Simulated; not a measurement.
**Two states of MnPtF6**

```xyz
8
Lattice="2.5811 1.4902 4.8105 -2.5811 1.4902 4.8105 0.0000 -2.9803 4.8105" Properties=species:S:1:pos:R:3 pbc="T T T"
F    -1.0582   -1.2756    8.4665
F     1.6338   -0.2787    8.4665
F    -0.5756    1.5543    8.4665
F     1.0582    1.2756    5.9651
F    -1.6338    0.2787    5.9651
F     0.5756   -1.5542    5.9651
Pt    0.0000    0.0000    0.0000
Mn    0.0000    0.0000    7.2158
```

Level: r2SCAN; 500 eV; 4×4×4 Γ-centred mesh; fermi-dirac occupations (width 0.1 eV); the program, fixed geometry.

State A: Mn8 up (collinear spin). State B: no moments (no spin polarisation).

Question: Compare the two self-consistent states.

Answer: State A is lower by 511.7 meV an atom at zero smearing; in free energy at this smearing B lies +496.3 meV an atom from A.

```csv
state,free energy (meV/atom),largest moment in a small sphere (μB),net moment (μB/cell),gap on mesh (eV),pressure (GPa),largest force (eV/Å)
A,0.0,4.14,5.00,1.75,3.3,0.80
B,496.3,0.00,0.00,metal,-2.3,1.90
```

Origin: a database entry at a rescaled volume. Caveats: no spin-orbit coupling, which can shift this gap by tenths of an eV; odd electron count without spin polarisation, so a magnetic state may lie lower; the Fermi level lies in a narrow band between gaps, which spin or distortion may split; the k mesh is coarse if the cell is a metal; atoms or cell far from equilibrium.

Of two timed runs behind this (inputs of 8 atoms), the shorter took 81 s of wall time and the longer 2.1 min, on one thread (processor not recorded). The program was a development build.
